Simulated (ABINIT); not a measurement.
A calculation with ABINIT 10.8.3 (patched build) of BeNi (native input, structure typed inline):

Contents of run.abi:

```
pp_dirpath "./"
pseudos "Ni.GGA_PBE-JTH.xml, Be.GGA_PBE-JTH.xml"

acell 3*1.0
rprim
     4.8887207096     0.0000000000     0.0000000000
     0.0000000000     4.8887207096     0.0000000000
     0.0000000000     0.0000000000     4.8887207096
ntypat 2
znucl 28 4
natom 2
typat 1 2
xcart
     1.2934997950     1.2934997950     1.2934997950
     0.0000000000     0.0000000000     0.0000000000 Angstrom

ecut 41.0
pawecutdg 63.0

kptopt 1
ngkpt 10 10 10
nshiftk 1
shiftk 0.0 0.0 0.0

ixc 11

nband 16
occopt 3
tsmear 0.00183747

nsppol 2
spinat
     0.0000000000     0.0000000000     1.0000000000
     0.0000000000     0.0000000000     0.0000000000

nstep 100
tolvrs 1.0e-9

iomode 3
prtwf 0
prtden 0
prteig 0
prtebands 0
```

Potentials or basis: JTH PAW PBE v2.0.

Launch:

```console
$ abinit run.abi > log 2>&1
```

The cell comes from a database or a generator and needn't be the stable form of this composition.

Task: Write the same calculation in another form: ASE script, structure typed inline.

Result: As run:

Contents of run.py:

```python
import json, os
import numpy as np
from ase.units import GPa
from ase.calculators.abinit import Abinit, AbinitProfile
from ase import Atoms

atoms = Atoms(['Ni', 'Be'],
              cell=[[2.58699959, 0.0, 0.0], [0.0, 2.58699959, 0.0], [0.0, 0.0, 2.58699959]],
              scaled_positions=[[0.5, 0.5, 0.5], [0.0, 0.0, 0.0]],
              pbc=True)
atoms.set_initial_magnetic_moments([1.0, 0.0])

profile = AbinitProfile(command='abinit', pp_paths=[os.path.abspath('pseudos')])
params = dict(
    pps='pawxml', xc='PBE',
    ecut=1115.6668,
    pawecutdg=1714.3173,
    kptopt=1,
    ngkpt=[10, 10, 10],
    nshiftk=1,
    shiftk=[0.0, 0.0, 0.0],
    ixc=11,
    nband=16,
    occopt=3,
    tsmear=0.05,
    nstep=100,
    tolvrs=1e-09,
    prtwf=0,
    prtden=0,
)

atoms.calc = Abinit(profile=profile, directory='run', **params)
energy = atoms.get_potential_energy()
forces = atoms.get_forces()
stress = atoms.get_stress()
print(f'energy {energy:.6f} eV')
print('forces (eV/A)')
print(np.round(forces, 5))
print('stress (GPa, Voigt, tension positive)', np.round(stress / GPa, 4))
json.dump(dict(energy=energy, forces=forces.tolist(), stress=stress.tolist(), cell=atoms.cell.tolist(), frac=atoms.get_scaled_positions(wrap=False).tolist()), open('results.json', 'w'))
```

Potentials or basis: JTH PAW PBE v2.0.

Command:

```bash
$ python run.py
```

Both were run:

|  | native input, structure typed inline | ASE script, structure typed inline |
| --- | --- | --- |
| Pressure | 6.0 GPa | 6.0 GPa |
| Band gap on the k mesh | none (metal or under the smearing width) | none (metal or under the smearing width) |
| Net moment | 0.00 μB per cell | 0.00 μB per cell |
| Valence electrons inside the program's atomic spheres | Ni 15.90; Be 2.63 | Ni 15.90; Be 2.63 |

Keys that steer only the numerical path or the files written may differ.

Caveat: small starting moments can end in a higher magnetic state in this program.

Of two timed runs behind this (PBE single point; inputs of 2 atoms), the shorter needed 93 s of wall time and the longer 94 s, on one thread of Arm Neoverse V1. The hosts were shared with other jobs.
